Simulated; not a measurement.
# HfS (P-6m2) in the unnamed code: notebook

One crystal, HfS, is run at these levels: HSE06; tasks: single point, equation of state.

All numbers are computed with the unnamed code; they aren't measurements. Logs are shortened: lines on timing, memory, paths and dates and some standing lists are left out, and cuts for length are marked.

### 1 Starting point

Symmetry: P-6m2, No. 187, hexagonal system. The conventional cell has a = 3.385 Å, b = 3.385 Å, c = 3.429 Å, α = 90.00°, β = 90.00°, γ = 120.00°. Around Hf (site symmetry -6m2) lie 6 S at 2.60 Å. S (site symmetry -6m2) is surrounded by 6 Hf at 2.60 Å.

The cell comes from a database or a generator and needn't be the stable form of this composition.

### 2 Single point, HSE06, 16.00 Å³/atom (volume scaled by 0.94)

Input file input:

```
crystal:
  lattice:
    - [3.3160909735, 0.0, 0.0]
    - [-1.6580454868, 2.8718190243, 0.0]
    - [0.0, 0.0, 3.3592319099]
  atoms:
    - { symbol: Hf, position: [0.0, 0.0, 0.0] }
    - { symbol: S, position: [0.6666666667, 0.3333333333, 0.5] }
hamiltonian:
  xc: hse06
  pseudopotentials: { kind: paw }
kpoints:
  mp_grid: { grid: [6, 6, 6] }
scf:
  occupations: { method: fermi_dirac, width: 0.05 }
output:
  forces: true
  stress: true
  eigenvalues: true
```

Potentials or basis: unnamed-code PAW.

What it wrote:

```text
Warning: output.stress: scf.convergence.dr2_threshold = 1e-7 eV (the SCF's general default) is looser than the 2e-10 eV advised for a printed stress (1e-10 eV for each atom of the cell: 2). What an SCF threshold leaves in a stress goes as its square root, and in the free energy as the threshold itself, and one threshold admits the most on a small cell: of the crystals measured, under no hybrid functional and no lock of the moments, on runs that ended without the residual-converged pass, on stresses that held no estimate of that error, the worst erred by over 100 MPa in a component at 1e-7 eV an atom and by under 5 at 1e-10. Set scf.convergence.dr2_threshold to 2e-10 eV or tighter. The threshold is an SCF's pass mark: one that does not reach it within its budget of iterations ends unconverged, or closes short of it on a stop that the run arms, and scf.convergence.dr2_threshold's page says what that costs each kind of run
Warning: output.stress: scf.exx.energy_threshold = 1e-6 eV is looser than the 2e-8 eV advised for a stress under a hybrid functional (1e-8 eV for each atom of the cell: 2). Every SCF of the exchange loop can meet its threshold on dr2 while the loop round them stops early: no threshold on dr2 bounds what that leaves in the stress. Set scf.exx.energy_threshold to 2e-8 eV or tighter. The threshold is the loop's pass mark: a loop that does not reach it within its budget of cycles ends unconverged, and scf.exx.energy_threshold's page has the law
GPUs: using 1 of 1 available (devices: 1).
Engine: dft, x86_64-unknown-linux-gnu
Pseudopotentials: kind: paw
Pseudopotential: Hf, paw, valence charge 26, recommended cutoff 420 eV (normal), Hf.paw
Pseudopotential: S, paw, valence charge 6, recommended cutoff 420 eV (normal), S.paw
Functional definition: HSE06
  parameter a = 0.25
  parameter omega = 0.11/bohr
  exchange = pbe_x - a*pbe_x_sr(omega) + a*exact_x_sr(omega)
  correlation = pbe_c
device memory: the entry about to start is reckoned to put 0.5 GiB on a device that reports 70.0 GiB free (of which the cap on the GPU budget leaves the run 18.0 GiB)
GPU FFT provider: cuFFT
GPU libraries: cuBLAS 13.8.2, cuFFT 12.4.0, cuSOLVER 12.3.4
Crystal: 2 atoms, lattice volume = 31.991 Å³
Basis set: ecut = 420 eV, 635 PW (Γ), exchange–correlation on 48×48×48 points (8 copies of the dense FFT grid, shifted against one another)
Bands: 20, of which v1, the nominal top of the filled ones, is band 16 counted from 1 (15 counted from 0)
Symmetry: 12 space group operations
Space group: P-6m2 (ITA 187), of the structure as read, at distance tolerance 3.2e-5 Å
k-points: 28 of 216 (time reversal used)
Non-local potential: Hf, projectors of the file, l = 0: 3, l = 1: 2, l = 2: 2, l = 3: 3
Non-local potential: S, projectors of the file, l = 0: 2, l = 1: 2, l = 2: 2
PAW form: soft (Blöchl's): semilocal exchange-correlation on the pseudo side does not see the compensation charge
PAW frozen core: Hf, regenerated for the run's functional, and the local potential with it (the file was generated under x = pbe(κ = 0.804, μ = 0.2195149727645171), c = pbe(β = 0.06672455060314922))
PAW frozen core: S, regenerated for the run's functional, and the local potential with it (the file was generated under x = pbe(κ = 0.804, μ = 0.2195149727645171), c = pbe(β = 0.06672455060314922))
PAW one-centre angular grid: Hf, 590 points (default); XC on 64 Gauss nodes
PAW one-centre angular grid: S, 110 points (default); XC on 64 Gauss nodes
Initial density: superposition of atomic densities (neutral atoms: chi_scale 0, normalization atom), corrected by the library's trained network
Initial wavefunctions: pseudopotential atomic-orbital guess
GPU buffer pool allocated for 13824 grid points (all kernels)
GPU transforms: local potential and band sums: pruned to the plane-wave sphere, on 24×24×24
Functional: x = pbe(κ = 0.804, μ = 0.2195149727645171), c = pbe(β = 0.06672455060314922), warm-up for x = pbe(κ = 0.804, μ = 0.2195149727645171) + 0.25 (exact − pbe) at short range (hse, ω = 0.20786987370883472 Å⁻¹), c = pbe(β = 0.06672455060314922); HSE06 as pw.x's `hse` composes it (authors' and Libxc's form: `xc: wpbeh`)
SCF iter   1: F=—  HF=-16626.327309 eV  |F-HF|=—  |Δ(HF+E_count)|=         —  Δρ=5.81e-3  dr2=1.18e-2  ethr=1.77e-3  ⟨swp⟩=5.9  Hψ=2209  notcnv=0
preconditioner: auto → none  [metal: Δε(μ)=0.059 eV  Ē_g=17.472 eV  σ=0.050 eV  W_gap=0.28  n_scr=8 (ndim 8)  ℏωp=36.0 eV  f_vac=0.000  D(μ)=0.30/eV (n_scr^D=0)  sad-step TF]
SCF iter   2: F=—  HF=-16626.325409 eV  |F-HF|=—  |Δ(HF+E_count)|=   1.90e-3  Δρ=3.65e-3  dr2=5.24e-3  ethr=3.69e-5  ⟨swp⟩=3.0  Hψ=1209  notcnv=0
iter 3 solved again at ethr=4.82e-7 eV; its pass at ethr=1.64e-5 eV (dr2=1.54e-4 eV) is discarded
SCF iter   3: F=—  HF=-16626.324390 eV  |F-HF|=—  |Δ(HF+E_count)|=   1.02e-3  Δρ=8.38e-4  dr2=1.70e-4  ethr=4.82e-7  ⟨swp⟩=3.8  Hψ=2703  notcnv=0
SCF iter   4: F=—  HF=-16626.324194 eV  |F-HF|=—  |Δ(HF+E_count)|=   1.96e-4  Δρ=2.35e-4  dr2=1.20e-5  ethr=4.82e-7  ⟨swp⟩=4.0  Hψ=1666  notcnv=0
SCF iter   5: F=—  HF=-16626.324192 eV  |F-HF|=—  |Δ(HF+E_count)|=   2.12e-6  Δρ=1.01e-4  dr2=3.20e-6  ethr=3.74e-8  ⟨swp⟩=4.0  Hψ=1575  notcnv=0
SCF iter   6: F=—  HF=-16626.324193 eV  |F-HF|=—  |Δ(HF+E_count)|=   7.26e-7  Δρ=2.48e-5  dr2=2.52e-7  ethr=1.00e-8  ⟨swp⟩=3.8  Hψ=1178  notcnv=0
SCF iter   7: F=—  HF=-16626.324193 eV  |F-HF|=—  |Δ(HF+E_count)|=   1.33e-7  Δρ=5.18e-6  dr2=1.14e-8  ethr=7.86e-10  ⟨swp⟩=3.8  Hψ=1489  notcnv=0
SCF iter   8: F=-16626.324193 eV  HF=-16626.324193 eV  |F-HF|=7.31e-10  |Δ(HF+E_count)|=   3.89e-9  Δρ=1.35e-6  dr2=7.25e-10  ethr=3.57e-11  ⟨swp⟩=3.4  Hψ=1249  notcnv=0
SCF 1 converged in 8 iterations: F = -16626.324193 eV  dr2 = 7.25e-10
[... 24 lines left out ...]
GPU FFT provider: cuFFT
GPU libraries: cuBLAS 13.8.2, cuFFT 12.4.0, cuSOLVER 12.3.4
GPU buffer pool allocated for 13824 grid points (all kernels)
GPU transforms: local potential and band sums: pruned to the plane-wave sphere, on 24×24×24
Exchange kernel: α = 0.2500, screened, ω = 0.2079 Å⁻¹, Wigner–Seitz truncation, v(0) = 1044.8401 eV·Å³, q-mesh 6×6×6, nearest image of the exchange supercell L = 19.90 Å, pair-density grid 15×15×15, without the augmentation charges, whose exchange is taken in its separable form by FFT convolution over the k-point mesh (sized by the pseudopotential files, 20×20×24 at the most), smooth part of the exact exchange by density-matrix convolution in up to 2.94 GiB of GPU memory as planned if the GPU has room (build and FFT work areas not counted)
Frozen-core exchange: fock
SCF iter   1: F=—  HF=-16627.386881 eV  |F-HF|=—  |Δ(HF+E_count)|=         —  Δρ=1.08e-4  dr2=2.08e-6  ethr=1.19e-5  ⟨swp⟩=2.5  Hψ=1134  notcnv=0
preconditioner: auto → none  [metal: Δε(μ)=0.037 eV  Ē_g=20.477 eV  σ=0.050 eV  W_gap=0.18  n_scr=8 (ndim 8)  ℏωp=36.0 eV  f_vac=0.000  D(μ)=0.28/eV (n_scr^D=0)]
SCF iter   2: F=—  HF=-16627.386883 eV  |F-HF|=—  |Δ(HF+E_count)|=   2.02e-6  Δρ=4.80e-5  dr2=4.72e-7  ethr=6.03e-9  ⟨swp⟩=4.9  Hψ=1716  notcnv=0
SCF iter   3: F=—  HF=-16627.386883 eV  |F-HF|=—  |Δ(HF+E_count)|=   1.13e-7  Δρ=2.23e-5  dr2=6.30e-8  ethr=1.33e-9  ⟨swp⟩=3.0  Hψ=1121  notcnv=0
SCF iter   4: F=-16627.386883 eV  HF=-16627.386883 eV  |F-HF|=7.01e-9  |Δ(HF+E_count)|=   2.18e-7  Δρ=5.74e-6  dr2=1.03e-8  ethr=1.38e-10  ⟨swp⟩=5.1  Hψ=1608  notcnv=0
SCF 3 converged in 4 iterations: F = -16627.386883 eV  dr2 = 1.03e-8
  Residual-converged pass: ⟨swp⟩=3.4  Hψ=1365  notcnv=0  max |occ|·‖R‖ = 2.4e-6 eV (tolerance 2.4e-6 eV)  dr2=1.03e-8  dr2_onsite=5.52e-10  max |Δocc| = 3.3e-11
hybrid outer 2: dexx = +1.556e-6 eV, tail = 1.61e-7 eV, Δε = 7.09e-3 eV (about 3.71e-4 eV left of the loop's levels)
GPU FFT provider: cuFFT
GPU libraries: cuBLAS 13.8.2, cuFFT 12.4.0, cuSOLVER 12.3.4
GPU buffer pool allocated for 13824 grid points (all kernels)
GPU transforms: local potential and band sums: pruned to the plane-wave sphere, on 24×24×24
Exchange kernel: α = 0.2500, screened, ω = 0.2079 Å⁻¹, Wigner–Seitz truncation, v(0) = 1044.8401 eV·Å³, q-mesh 6×6×6, nearest image of the exchange supercell L = 19.90 Å, pair-density grid 15×15×15, without the augmentation charges, whose exchange is taken in its separable form by FFT convolution over the k-point mesh (sized by the pseudopotential files, 20×20×24 at the most), smooth part of the exact exchange by density-matrix convolution in up to 2.94 GiB of GPU memory as planned if the GPU has room (build and FFT work areas not counted)
Frozen-core exchange: fock
SCF iter   1: F=—  HF=-16627.386884 eV  |F-HF|=—  |Δ(HF+E_count)|=         —  Δρ=8.73e-6  dr2=2.52e-8  ethr=2.52e-9  ⟨swp⟩=5.2  Hψ=1299  notcnv=0
preconditioner: auto → none  [metal: Δε(μ)=0.037 eV  Ē_g=20.478 eV  σ=0.050 eV  W_gap=0.18  n_scr=8 (ndim 8)  ℏωp=36.0 eV  f_vac=0.000  D(μ)=0.28/eV (n_scr^D=0)]
SCF iter   2: F=-16627.386884 eV  HF=-16627.386884 eV  |F-HF|=1.09e-10  |Δ(HF+E_count)|=   8.75e-9  Δρ=1.74e-6  dr2=4.25e-10  ethr=7.44e-11  ⟨swp⟩=3.0  Hψ=1190  notcnv=0
SCF 4 converged in 2 iterations: F = -16627.386884 eV  dr2 = 4.25e-10
  Residual-converged pass: ⟨swp⟩=3.1  Hψ=1331  notcnv=0  max |occ|·‖R‖ = 2.4e-6 eV (tolerance 2.4e-6 eV)  dr2=4.24e-10  dr2_onsite=8.88e-11  max |Δocc| = 7.1e-12
hybrid outer 3: dexx = +1.616e-9 eV, tail = 1.34e-9 eV, Δε = 1.97e-4 eV (about 3.62e-5 eV left of the loop's levels), ΔF = 3.70e-17 eV/Å (tail 4.12e-17)
hybrid SCF converged: 3 outer / 14 inner (+8 warm-up), last move |dexx| = 1.62e-9 eV, tail = 1.34e-9 eV
Stability not checked: this state was not tested for a lower state beside it, because the functional holds exact exchange (a hybrid, or Hartree-Fock), whose exchange loop this test does not read (fock_operator; see scf.lower_state_search)
Free energy (F): -16627.386884 eV
Frozen-core exchange: fock
Harris-Foulkes:  -16627.386884 eV  (|F-HF|=1.09e-10)
Internal energy: -16627.384839 eV  (E = F + TS)
E sigma→0 (E₀):  -16627.385862 eV
Entropy (-TS):   -0.002044 eV (-1.022 meV/atom)
Fermi energy:    20.195347 eV
--- Per-component energies (eV) ---
  E_band       = 4.834050
  E_kinetic    = 534.530959
  E_local      = -5495.089193  (includes V_loc(G=0)·N_el)
  E_nonlocal   = -1231.256424
  E_hartree    = 2597.648855
  E_xc         = -317.002561
  E_vxc        = -283.521857  (∫ρ·V_xc dr)
  E_exx        = -127.032364  (= α·E_x^exact, valence–valence)
  E_paw        = -7470.991091  (= ΣΔE_a)
  E_vpaw       = 1538.937346  (= ΣTr[D̂ρ^β])
  E_aug_tail   = 0.000000  (compensation charges beyond the density's cutoff)
  E_ewald      = -5119.251699
  E_core_change = 1.058673  (= ΣΔE_core)
  E_smearing   = -0.002044  (= −TS)
  E_closure    = 0.000004  (closes the sum)
  Σ components = -16627.386884   (vs F -16627.386884, Δ=3.64e-12)
--- Forces (eV/Å), atoms counted from 1 ---
  atom   1  Hf     0.00000000    -0.00000000     0.00000000
  atom   2  S      0.00000000     0.00000000     0.00000000
  max |Σ_I F_I| component: 5.55e-17 eV/Å
--- Stress (GPa, compression-positive) ---
       11.000061      -0.000000      -0.000000
       -0.000000      11.000061      -0.000000
       -0.000000      -0.000000      12.466923
  P = ⅓ Tr σ = 11.4890 GPa (114.890 kbar)
--- Band table (eV; the first three rows and the last of 28) ---
  k-point 0: bands = ["-46.0486", "-13.4745", "-13.1681", "-13.1681", "1.2060", "4.0103", "4.0116", "4.0116", "4.0128", "4.0128", "4.0533", "4.0965", "15.0881", "15.0881", "15.4425", "16.1083", "22.3995", "23.3585", "23.3585", "23.6350"]
  k-point 1: bands = ["-46.0451", "-13.5899", "-13.1591", "-13.1591", "1.6228", "4.0036", "4.0070", "4.0070", "4.0192", "4.0192", "4.0542", "4.0966", "13.0801", "15.2449", "15.2449", "18.2924", "21.3378", "21.3378", "23.0938", "24.9725"]
  k-point 2: bands = ["-46.0383", "-13.8118", "-13.1409", "-13.1409", "2.5972", "3.9988", "3.9988", "3.9999", "4.0312", "4.0312", "4.0569", "4.0969", "10.6421", "15.5390", "15.5390", "20.1806", "20.1806", "20.9657", "23.5471", "23.5471"]
  k-point 27: bands = ["-46.0012", "-13.7312", "-13.5274", "-13.4833", "3.2242", "4.0134", "4.0172", "4.0220", "4.0220", "4.0466", "4.0771", "4.2944", "11.2368", "12.1919", "13.8558", "19.2624", "23.1620", "25.0998", "25.2429", "26.9271"]
```

Wall time 28 s (1 × NVIDIA H100 80GB HBM3 with 2 threads of AMD EPYC 7R13 (Zen 3), shared host); peak memory 2 GiB.

What came out:

```yaml
Free_energy: -16627.3869 eV
Pressure: 11.5 GPa
Band_gap_on_the_k_mesh: none (metal or under the smearing width)
```

Caveat: the k mesh is coarse (spacing up to 0.36 Å⁻¹), so the values aren't converged, least of all with exact exchange; the PAW data sets come from PBE, with cores solved anew for the run's functional, which leaves a small shift of forces and pressure; the thresholds are loose for stress.

### 3 Single point, HSE06, 16.34 Å³/atom (volume scaled by 0.96)

Edit input of step 2 so:

```diff
@@ -2,5 +2,5 @@
   lattice:
-    - [3.3160909735, 0.0, 0.0]
-    - [-1.6580454868, 2.8718190243, 0.0]
-    - [0.0, 0.0, 3.3592319099]
+    - [3.3394444963, 0.0, 0.0]
+    - [-1.6697222482, 2.8920437683, 0.0]
+    - [0.0, 0.0, 3.3828892521]
   atoms:
@@ -19 +19,5 @@
   eigenvalues: true
+  write_density: true
+  write_potential: true
+  elf: true
+  volumetric_format: npy
```

Potentials or basis: unnamed-code PAW.

Run time: 31 s. Hardware: 1 × NVIDIA H100 80GB HBM3 with 2 threads of AMD EPYC 7R13 (Zen 3), shared host; peak memory 2.1 GiB.

Results (log left out):

```
Free energy            : -16627.4265 eV
Pressure               : 7.2 GPa
Band gap on the k mesh : none (metal or under the smearing width)
```

Caveat: the k mesh is coarse (spacing up to 0.36 Å⁻¹), so the values aren't converged, least of all with exact exchange; the PAW data sets come from PBE, with cores solved anew for the run's functional, which leaves a small shift of forces and pressure; the thresholds are loose for stress.

### 4 Single point, HSE06, 16.68 Å³/atom (volume scaled by 0.98)

Input file input:

```
crystal:
  lattice:
    - [3.3624758758, 0.0, 0.0]
    - [-1.6812379379, 2.911989528, 0.0]
    - [0.0, 0.0, 3.4062202601]
  atoms:
    - { symbol: Hf, position: [0.0, 0.0, 0.0] }
    - { symbol: S, position: [0.6666666667, 0.3333333333, 0.5] }
hamiltonian:
  xc: hse06
  pseudopotentials: { kind: paw }
kpoints:
  mp_grid: { grid: [6, 6, 6] }
scf:
  occupations: { method: fermi_dirac, width: 0.05 }
output:
  forces: true
  stress: true
  eigenvalues: true
```

Run time: 68 s. Hardware: 1 × NVIDIA H100 80GB HBM3 with 2 threads of AMD EPYC 7R13 (Zen 3), shared host; peak memory 2.1 GiB.

Results (log left out):

| Quantity | Value |
| --- | --- |
| Free energy | -16627.4491 eV |
| Pressure | 3.4 GPa |
| Band gap on the k mesh | none (metal or under the smearing width) |

Caveat: the PAW data sets come from PBE, with cores solved anew for the run's functional, which leaves a small shift of forces and pressure; the thresholds are loose for stress.

### 5 Single point, HSE06, 17.02 Å³/atom

Edit input of step 4 so:

```diff
@@ -2,5 +2,5 @@
   lattice:
-    - [3.3624758758, 0.0, 0.0]
-    - [-1.6812379379, 2.911989528, 0.0]
-    - [0.0, 0.0, 3.4062202601]
+    - [3.3851959966, 0.0, 0.0]
+    - [-1.6925979983, 2.9316657298, 0.0]
+    - [0.0, 0.0, 3.42923596]
   atoms:
```

Run time: 28 s. Hardware: 1 × NVIDIA H100 80GB HBM3 with 2 threads of AMD EPYC 7R13 (Zen 3), shared host; peak memory 2.1 GiB.

Results (log left out):

* Free energy: -16627.4562 eV
* Pressure: 0.0 GPa
* Band gap on the k mesh: none (metal or under the smearing width)

Caveat: the PAW data sets come from PBE, with cores solved anew for the run's functional, which leaves a small shift of forces and pressure; the thresholds are loose for stress.

### 6 Single point, HSE06, 17.36 Å³/atom (volume scaled by 1.02)

Edit input of step 5 so:

```diff
@@ -2,5 +2,5 @@
   lattice:
-    - [3.3851959966, 0.0, 0.0]
-    - [-1.6925979983, 2.9316657298, 0.0]
-    - [0.0, 0.0, 3.42923596]
+    - [3.4076151665, 0.0, 0.0]
+    - [-1.7038075832, 2.9510813005, 0.0]
+    - [0.0, 0.0, 3.4519467938]
   atoms:
```

Potentials or basis: unnamed-code PAW.

Run time: 32 s. Hardware: 1 × NVIDIA H100 80GB HBM3 with 2 threads of AMD EPYC 7R13 (Zen 3), shared host; peak memory 2.1 GiB.

Results (log left out):

- Free energy: -16627.4494 eV
- Pressure: -3.1 GPa
- Band gap on the k mesh: none (metal or under the smearing width)

Caveat: the PAW data sets come from PBE, with cores solved anew for the run's functional, which leaves a small shift of forces and pressure; the thresholds are loose for stress.

### 7 Single point, HSE06, 17.70 Å³/atom (volume scaled by 1.04)

Edit input of step 6 so:

```diff
@@ -2,5 +2,5 @@
   lattice:
-    - [3.4076151665, 0.0, 0.0]
-    - [-1.7038075832, 2.9510813005, 0.0]
-    - [0.0, 0.0, 3.4519467938]
+    - [3.4297431577, 0.0, 0.0]
+    - [-1.7148715789, 2.970244703, 0.0]
+    - [0.0, 0.0, 3.4743626608]
   atoms:
```

Run time: 33 s. Hardware: 1 × NVIDIA H100 80GB HBM3 with 2 threads of AMD EPYC 7R13 (Zen 3), shared host; peak memory 2.1 GiB.

It converged, with:

- Free energy: -16627.4302 eV
- Pressure: -5.9 GPa
- Band gap on the k mesh: none (metal or under the smearing width)

Caveat: the PAW data sets come from PBE, with cores solved anew for the run's functional, which leaves a small shift of forces and pressure; the thresholds are loose for stress.

### 8 Single point, HSE06, 18.04 Å³/atom (volume scaled by 1.06)

Edit input of step 7 so:

```diff
@@ -2,5 +2,5 @@
   lattice:
-    - [3.4297431577, 0.0, 0.0]
-    - [-1.7148715789, 2.970244703, 0.0]
-    - [0.0, 0.0, 3.4743626608]
+    - [3.4515892445, 0.0, 0.0]
+    - [-1.7257946223, 2.9891639692, 0.0]
+    - [0.0, 0.0, 3.4964929559]
   atoms:
@@ -19 +19,5 @@
   eigenvalues: true
+  write_density: true
+  write_potential: true
+  elf: true
+  volumetric_format: npy
```

Wall time 38 s (1 × NVIDIA H100 80GB HBM3 with 2 threads of AMD EPYC 7R13 (Zen 3), shared host); peak memory 2 GiB.

Results (log left out):

* Free energy: -16627.3998 eV
* Pressure: -8.4 GPa
* Band gap on the k mesh: none (metal or under the smearing width)

Caveat: the PAW data sets come from PBE, with cores solved anew for the run's functional, which leaves a small shift of forces and pressure; the thresholds are loose for stress.

### 9 Equation of state, HSE06

Potentials or basis: unnamed-code PAW.

This step only gathers the single runs of the series.

Results:

- Equilibrium volume: 17.01 Å³/atom
- Bulk modulus at fixed shape and positions: 163 GPa
- Pressure derivative of the bulk modulus: 4.3

Energy against volume, from the lowest point:
| volume (Å³/atom) | energy (meV/atom) |
| --- | --- |
| 15.995 | 34.64 |
| 16.336 | 14.81 |
| 16.676 | 3.55 |
| 17.016 | 0.00 |
| 17.357 | 3.36 |
| 17.697 | 12.97 |
| 18.037 | 28.17 |

Caveat: the cell was scaled at fixed shape and fractional positions, which overstates the stiffness of a crystal with free parameters, most of all of layers and chains; the PAW data sets were made with another functional, which shifts forces and pressure a little.
